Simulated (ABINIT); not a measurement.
# InRh (Pm-3m) in ABINIT: a series of runs

The runs below take InRh through relaxation of cell and atoms, single point, with PBE.

All numbers are computed with ABINIT 10.8.3 (patched build); they aren't measurements. Logs are shortened: lines on timing, memory, paths and dates and some standing lists are left out, and cuts for length are marked. The log counts tension as positive stress, the text compression.

## Step 1: Starting point

The structure is cubic, space group Pm-3m (No. 221). Conventional cell: a = 3.196 Å, b = 3.196 Å, c = 3.196 Å, α = 90.00°, β = 90.00°, γ = 90.00°. In (site symmetry m-3m) is surrounded by 8 Rh at 2.77 Å. Around Rh (site symmetry m-3m) lie 8 In at 2.77 Å.

## Step 2: Relaxation of cell and atoms, PBE

run.abi reads:

```
# Pseudopotentials
pp_dirpath "./"
pseudos "In.GGA_PBE-JTH.xml, Rh.GGA_PBE-JTH.xml"

# Structure
acell 3*1.0
rprim
     6.0395646943     0.0000000000     0.0000000000
     0.0000000000     6.0395646943     0.0000000000
     0.0000000000     0.0000000000     6.0395646943
ntypat 2
znucl 49 45
natom 2
typat 1 2
chkprim 0
chksymtnons 0
tolsym 1.0e-6
xred
            1/2            1/2            1/2
            0.0            0.0            0.0

# Plane-wave basis
ecut 22.0
pawecutdg 44.0
pawxcdev 0
ecutsm 0.5

# k points
kptopt 1
ngkpt 6 6 6
nshiftk 1
shiftk 0.0 0.0 0.0

# Exchange and correlation
ixc 11

# Bands and occupations
nband 19
occopt 3
tsmear 0.05 eV

# SCF cycle
nstep 80
tolvrs 1.0e-10

# Output
iomode 3
prteig 0
prtebands 0
prtwf 0
prtden 0

# Relaxation
ionmov 2
optcell 2
ntime 50
tolmxf 2.0e-5
dilatmx 1.08
```

Potentials or basis: JTH PAW PBE v2.0.

Started as:

```sh
abinit run.abi > log 2>&1
```

run.abo:

```text
.Version 10.8.3 of ABINIT
 Symmetries : space group Pm -3 m (#221); Bravais cP (primitive cubic)
================================================================================
 Values of the parameters that define the memory need of the present run
     intxc =       0    ionmov =       2      iscf =      17    lmnmax =      18
     lnmax =       6     mgfft =      30  mpssoang =       3    mqgrid =    3001
     natom =       2  nloc_mem =       2    nspden =       1   nspinor =       1
    nsppol =       1      nsym =      48    n1xccc =       1    ntypat =       2
    occopt =       3   xclevel =       2
       mpw =        1388          nfft =       27000          nkpt =          20
 PAW method is used; the additional fine FFT grid is defined by:
   mgfftf=        40    nfftf =     64000
================================================================================
================================================================================

--------------------------------------------------------------------------------
------------- Echo of variables that govern the present computation ------------
--------------------------------------------------------------------------------
 -outvars: echo values of preprocessed input variables --------
            acell      1.0000000000E+00  1.0000000000E+00  1.0000000000E+00 Bohr
              amu      1.14820000E+02  1.02905500E+02
          chkprim           0
      chksymtnons           0
          dilatmx      1.08000000E+00
             ecut      2.20000000E+01 Hartree
           ecutsm      5.00000000E-01 Hartree
           ionmov           2
              ixc          11
         kptrlatt        6    0    0      0    6    0      0    0    6
          kptrlen      3.62373882E+01
            natom           2
            nband          19
            ngfft          30      30      30
          ngfftdg          40      40      40
             nkpt          20
            nstep          80
             nsym          48
            ntime          50
           ntypat           2
           occopt           3
          optcell           2
        pawecutdg      4.40000000E+01 Hartree
         pawxcdev           0
           prtden           0
        prtebands           0
           prteig           0
            prtwf           0
            rprim      6.0395646943E+00  0.0000000000E+00  0.0000000000E+00
                       0.0000000000E+00  6.0395646943E+00  0.0000000000E+00
                       0.0000000000E+00  0.0000000000E+00  6.0395646943E+00
          spgroup         221
           tolmxf      2.00000000E-05
           tolsym      1.00000000E-06
           tolvrs      1.00000000E-10
           tsmear      1.83746611E-03 Hartree
            typat      1  2
           useylm           1
           xangst      1.5979999989E+00  1.5979999989E+00  1.5979999989E+00
                       0.0000000000E+00  0.0000000000E+00  0.0000000000E+00
            xcart      3.0197823472E+00  3.0197823472E+00  3.0197823472E+00
                       0.0000000000E+00  0.0000000000E+00  0.0000000000E+00
             xred      5.0000000000E-01  5.0000000000E-01  5.0000000000E-01
                       0.0000000000E+00  0.0000000000E+00  0.0000000000E+00
            znucl       49.00000   45.00000

================================================================================

 chkinp: Checking input parameters for consistency.

================================================================================
== DATASET  1 ==================================================================

--- !DatasetInfo
iteration_state: {dtset: 1, }
dimensions: {natom: 2, nkpt: 20, mband: 19, nsppol: 1, nspinor: 1, nspden: 1, mpw: 1388, }
cutoff_energies: {ecut:  22.0, pawecutdg:  44.0, }
electrons: {nelect:   3.00000000E+01, charge:   0.00000000E+00, occopt:   3.00000000E+00, tsmear:   1.83746611E-03, }
meta: {optdriver: 0, ionmov: 2, optcell: 2, iscf: 17, paral_kgb: 0, }
...

 Exchange-correlation functional for the present dataset will be:
  GGA: Perdew-Burke-Ernzerhof functional - ixc=11
  J.P.Perdew, K.Burke, M.Ernzerhof, PRL 77, 3865 (1996)

 Real(R)+Recip(G) space primitive vectors, cartesian coordinates (Bohr,Bohr^-1):
 R(1)=  6.0395647  0.0000000  0.0000000  G(1)=  0.1655748  0.0000000  0.0000000
 R(2)=  0.0000000  6.0395647  0.0000000  G(2)=  0.0000000  0.1655748  0.0000000
 R(3)=  0.0000000  0.0000000  6.0395647  G(3)=  0.0000000  0.0000000  0.1655748
 Unit cell volume ucvol=  2.2030123E+02 bohr^3
 Angles (23,13,12)=  9.00000000E+01  9.00000000E+01  9.00000000E+01 degrees

 Coarse grid specifications (used for wave-functions):

 getcut: wavevector=  0.0000  0.0000  0.0000  ngfft=  30  30  30
         ecut(hartree)=     25.661   => boxcut(ratio)=   2.17829

 Fine grid specifications (used for densities):

 getcut: wavevector=  0.0000  0.0000  0.0000  ngfft=  40  40  40
         ecut(hartree)=     51.322   => boxcut(ratio)=   2.05371

--- Pseudopotential description ------------------------------------------------
- pspini: atom type   1  psp file is ./In.GGA_PBE-JTH.xml
 Pseudopotential format is: paw10
 basis_size (lnmax)=  6 (lmn_size= 18), orbitals=   0   0   1   1   2   2
 Spheres core radius: rc_sph= 2.50644782
 Shapefunction is BESSEL type: shapef(r,l)=aa(1,l)*jl(q(1,l)*r)+aa(2,l)*jl(q(2,l)*r)
 Radius for shape functions =  1.40569481
 Compensation charge density is not taken into account in XC energy/potential

- pspini: atom type   2  psp file is ./Rh.GGA_PBE-JTH.xml
 Pseudopotential format is: paw10
 basis_size (lnmax)=  6 (lmn_size= 18), orbitals=   0   0   1   1   2   2
 Spheres core radius: rc_sph= 2.21251062
 Shapefunction is SIN type: shapef(r)=[sin(pi*r/rshp)/(pi*r/rshp)]**2
 Radius for shape functions =  2.00372819
 Compensation charge density is not taken into account in XC energy/potential

   1.42998056E+03                                ecore*ucvol(ha*bohr**3)
--------------------------------------------------------------------------------

================================================================================

=== [ionmov= 2] Broyden-Fletcher-Goldfarb-Shanno method (forces)
================================================================================

--- Iteration: ( 1/50) Internal Cycle: (1/1)
--------------------------------------------------------------------------------

---SELF-CONSISTENT-FIELD CONVERGENCE--------------------------------------------

--- !BeginCycle
iteration_state: {dtset: 1, itime: 1, icycle: 1, }
solver: {iscf: 17, nstep: 80, nline: 4, wfoptalg: 10, }
tolerances: {tolvrs: 1.00E-10, }
...

     iter   Etot(hartree)      deltaE(h)  residm     nres2
 ETOT  1  -167.34679681961    -1.673E+02 1.263E+01 1.154E+01
 ETOT  2  -169.52162484428    -2.175E+00 1.000E-01 1.527E+01
 ETOT  3  -169.48566475911     3.596E-02 5.895E-02 2.589E-01
 ETOT  4  -169.48660197755    -9.372E-04 1.806E-02 1.190E-01
 ETOT  5  -169.48664216211    -4.018E-05 6.106E-03 1.020E-02
 ETOT  6  -169.48664071433     1.448E-06 6.889E-03 6.327E-04
 ETOT  7  -169.48664094510    -2.308E-07 1.184E-02 5.594E-05
 ETOT  8  -169.48664083929     1.058E-07 1.972E-02 6.630E-07
 ETOT  9  -169.48664084427    -4.982E-09 6.975E-03 1.939E-07
 ETOT 10  -169.48664084407     2.052E-10 5.234E-03 1.544E-09
 ETOT 11  -169.48664084407    -3.496E-12 1.147E-03 2.899E-10
 ETOT 12  -169.48664084407    -3.979E-13 1.016E-03 5.976E-12
[... 443 lines left out ...]
 Gradient of E wrt nuclear positions in reduced coordinates (gred)
  0.00000000000000E+00  0.00000000000000E+00  0.00000000000000E+00
  0.00000000000000E+00  0.00000000000000E+00  0.00000000000000E+00
 Scale of Primitive Cell (acell) [bohr]
  6.11622358678192E+00  6.11622358678192E+00  6.11622358678192E+00
 Real space primitive translations (rprimd) [bohr]
  6.11622358678192E+00  0.00000000000000E+00  0.00000000000000E+00
  0.00000000000000E+00  6.11622358678192E+00  0.00000000000000E+00
  0.00000000000000E+00  0.00000000000000E+00  6.11622358678192E+00
 Unitary Cell Volume (ucvol) [Bohr^3]=  2.28796859909847E+02
 Angles (23,13,12)= [degrees]
  9.00000000000000E+01  9.00000000000000E+01  9.00000000000000E+01
 Lengths [Bohr]
  6.11622358678192E+00  6.11622358678192E+00  6.11622358678192E+00
 Stress tensor in cartesian coordinates (strten) [Ha/bohr^3]
 -1.77631308447002E-08  0.00000000000000E+00  0.00000000000000E+00
  0.00000000000000E+00 -1.77631308308224E-08  0.00000000000000E+00
  0.00000000000000E+00  0.00000000000000E+00 -1.77631308342918E-08
 Total energy (etotal) [Ha]= -1.69487523524781E+02

 Difference of energy with previous step (new-old):
           Absolute (Ha)=-1.17433E-09
           Relative     =-6.92870E-12

 At Broyd/MD step   5, gradients are converged :
  max grad (force/stress) = 1.7763E-06 < tolmxf= 2.0000E-05 ha/bohr (free atoms)

================================================================================

 ----iterations are completed or convergence reached----

 Mean square residual over all n,k,spin=   36.326E-11; max=  13.629E-08
 reduced coordinates (array xred) for    2 atoms
       0.500000000000      0.500000000000      0.500000000000
       0.000000000000      0.000000000000      0.000000000000
 rms dE/dt=  0.0000E+00; max dE/dt=  0.0000E+00; dE/dt below (all hartree)
    1       0.000000000000      0.000000000000      0.000000000000
    2       0.000000000000      0.000000000000      0.000000000000

 cartesian coordinates (angstrom) at end:
    1      1.61828306835834     1.61828306835834     1.61828306835834
    2      0.00000000000000     0.00000000000000     0.00000000000000

 cartesian forces (hartree/bohr) at end:
    1     -0.00000000000000    -0.00000000000000    -0.00000000000000
    2     -0.00000000000000    -0.00000000000000    -0.00000000000000
 frms,max,avg= 0.0000000E+00 0.0000000E+00   0.000E+00  0.000E+00  0.000E+00 h/b

 cartesian forces (eV/Angstrom) at end:
    1     -0.00000000000000    -0.00000000000000    -0.00000000000000
    2     -0.00000000000000    -0.00000000000000    -0.00000000000000
 frms,max,avg= 0.0000000E+00 0.0000000E+00   0.000E+00  0.000E+00  0.000E+00 e/A
 length scales=  6.116223586782  6.116223586782  6.116223586782 bohr
              =  3.236566136717  3.236566136717  3.236566136717 angstroms
 Fermi (or HOMO) energy (hartree) =   0.42223   Average Vxc (hartree)=  -0.45146
 Eigenvalues (hartree) for nkpt=  20  k points:
 kpt#   1, nband= 19, wtk=  0.00463, kpt=  0.0000  0.0000  0.0000 (reduced coord)
  -2.44718   -1.26817   -1.26817   -1.26817   -0.12334   -0.12334   -0.10678   -0.10678
  -0.10678    0.05172    0.30598    0.30598    0.38077    0.38077    0.38077    0.59035
   0.59035    0.59035    0.80830
      occupation numbers for kpt#   1
   2.00000    2.00000    2.00000    2.00000    2.00000    2.00000    2.00000    2.00000
   2.00000    2.00000    2.00000    2.00000    2.00000    2.00000    2.00000    0.00000
   0.00000    0.00000    0.00000
 prteigrs : prtvol=0 or 1, do not print more k-points.

--- !EnergyTerms
iteration_state     : {dtset: 1, itime: 5, icycle: 1, }
comment             : Components of total free energy in Hartree
kinetic             :  2.92332000981385E+01
hartree             :  3.86660273341432E+01
xc                  : -1.27010346746697E+01
Ewald energy        : -1.35209081297233E+02
psp_core            :  6.25000079626902E+00
local_psp           : -1.27511787301474E+02
PAW spherical_terms :  3.17855533988534E+01
internal            : -1.69487121645973E+02
'-kT*entropy'       : -4.00563908914108E-04
total_energy        : -1.69487522209882E+02
total_energy_eV     : -4.61199043072738E+03
...

--- !EnergyTermsDC
iteration_state     : {dtset: 1, itime: 5, icycle: 1, }
comment             : '"Double-counting" decomposition of free energy'
band_energy         : -9.94108284026857E+00
Ewald energy        : -1.35209081297233E+02
psp_core            :  6.25000079626902E+00
xc_dc               : -3.99318779483600E+01
PAW spherical_terms :  9.34491832872067E+00
internal            : -1.69487122960872E+02
'-kT*entropy'       : -4.00563908914108E-04
total_energy_dc     : -1.69487523524781E+02
total_energy_dc_eV  : -4.61199046650761E+03
...

--- !EnergyTermsWithPAWCore
iteration_state     : {dtset: 1, itime: 5, icycle: 1, }
comment             : 'Components of total free energy, including PAW core contributions'
Total energy        : -1.06661333922569E+04
Total energy DC     : -1.06661333935718E+04
Total energy (eV)   : -2.90240275487857E+05
Total energy DC (eV): -2.90240275523637E+05
...

 Cartesian components of stress tensor (hartree/bohr^3)
  sigma(1 1)= -1.77631308E-08  sigma(3 2)=  0.00000000E+00
  sigma(2 2)= -1.77631308E-08  sigma(3 1)=  0.00000000E+00
  sigma(3 3)= -1.77631308E-08  sigma(2 1)=  0.00000000E+00

-Cartesian components of stress tensor (GPa)         [Pressure=  5.2261E-04 GPa]
- sigma(1 1)= -5.22609352E-04  sigma(3 2)=  0.00000000E+00
- sigma(2 2)= -5.22609352E-04  sigma(3 1)=  0.00000000E+00
- sigma(3 3)= -5.22609352E-04  sigma(2 1)=  0.00000000E+00

== END DATASET(S) ==============================================================
================================================================================

 -outvars: echo values of variables after computation  --------
            acell      6.1162235868E+00  6.1162235868E+00  6.1162235868E+00 Bohr
           etotal     -1.6948752352E+02
            fcart     -0.0000000000E+00 -0.0000000000E+00 -0.0000000000E+00
                      -0.0000000000E+00 -0.0000000000E+00 -0.0000000000E+00
           strten     -1.7763130845E-08 -1.7763130831E-08 -1.7763130834E-08
                       0.0000000000E+00  0.0000000000E+00  0.0000000000E+00
           xangst      1.6182830684E+00  1.6182830684E+00  1.6182830684E+00
                       0.0000000000E+00  0.0000000000E+00  0.0000000000E+00
             xred      5.0000000000E-01  5.0000000000E-01  5.0000000000E-01
                       0.0000000000E+00  0.0000000000E+00  0.0000000000E+00
 Calculation completed.
```

Wall time 2.9 min (1 thread of Intel Xeon at 2.50GHz (Skylake/Cascade Lake), shared host); peak memory 0.12 GiB.

Results:

```yaml
Free_energy: -4611.9905 eV
Relaxed_volume: 16.95 Å³/atom
Relaxed_cell: a = 3.237 Å, b = 3.237 Å, c = 3.237 Å, α = 90.00°, β = 90.00°, γ = 90.00°
Space_group_after_relaxing_to_0.05_Å: Pm-3m (No. 221)
Energy_gained_by_relaxing: 12.0 meV/atom
Ionic_steps: 5
Pressure_after_relaxing: 0.0 GPa
Band_gap_on_the_k_mesh: none (metal or under the smearing width)
```

The path:
| step | energy change (eV) | largest force (eV/Å) | pressure (GPa) | volume (Å³) |
| --- | --- | --- | --- | --- |
| 1 | 0.0000 | 0.0000 | 6.35 | 32.65 |
| 2 | -0.0184 | 0.0000 | 2.93 | 33.28 |
| 3 | -0.0240 | 0.0000 | 0.20 | 33.86 |
| 4 | -0.0240 | 0.0000 | 0.01 | 33.90 |
| 5 | -0.0240 | 0.0000 | 0.00 | 33.90 |

Final structure:
```
In Rh
1.0
     3.23657    0.00000    0.00000
     0.00000    3.23657    0.00000
     0.00000    0.00000    3.23657
In Rh
1 1
Cartesian
  1.6183 1.6183 1.6183
  0.0000 0.0000 0.0000
```

## Step 3: Single point, PBE (cell relaxed)

run.abi reads:

```
# Pseudopotentials
pp_dirpath "./"
pseudos "In.GGA_PBE-JTH.xml, Rh.GGA_PBE-JTH.xml"

# Structure
acell 6.1162235888 6.1162235888 6.1162235888
rprim
     1.0000000000     0.0000000000     0.0000000000
     0.0000000000     1.0000000000     0.0000000000
     0.0000000000     0.0000000000     1.0000000000
ntypat 2
znucl 49 45
natom 2
typat 1 2
xred
     0.5000000000     0.5000000000     0.5000000000
     0.0000000000     0.0000000000     0.0000000000
chkprim 0
chksymtnons 0
tolsym 1.0e-6

# Plane-wave basis
ecut 22.0
pawecutdg 44.0
pawxcdev 0

# k points
kptopt 1
ngkpt 6 6 6
nshiftk 1
shiftk 0.0 0.0 0.0

# Exchange and correlation
ixc 11

# Bands and occupations
nband 19
occopt 3
tsmear 0.05 eV

# SCF cycle
nstep 100
tolvrs 1.0e-9

# Output
iomode 3
prtwf 0
prtden 0
prteig 0
prtebands 0
enunit 1
prtvol 2
```

Potentials or basis: JTH PAW PBE v2.0.

Started as:

```sh
abinit run.abi > log 2>&1
```

Run time: 36 s. Hardware: 1 thread of Intel Xeon at 2.50GHz (Skylake/Cascade Lake), shared host; peak memory 0.11 GiB.

The run converged. Its results:

```
Free energy                                           : -4611.9909 eV
Pressure                                              : -0.1 GPa
Band gap on the k mesh                                : none (metal or under the smearing width)
Valence electrons inside the program's atomic spheres : In 11.25; Rh 14.95
```

Levels at points of the mesh, in eV from the Fermi level:
```
           k point  band 13  band 14  band 15  band 16  band 17  band 18
(0.00, 0.00, 0.00)    -1.13    -1.13    -1.13     4.57     4.57     4.57
(0.50, 0.00, 0.00)    -2.44    -2.44    -1.23     0.08    10.08    10.47
(0.50, 0.50, 0.00)    -2.15    -1.66    -1.66    -0.46     2.75     3.53
(0.50, 0.50, 0.50)    -0.40    -0.40     0.20     4.28     4.28     4.28
```
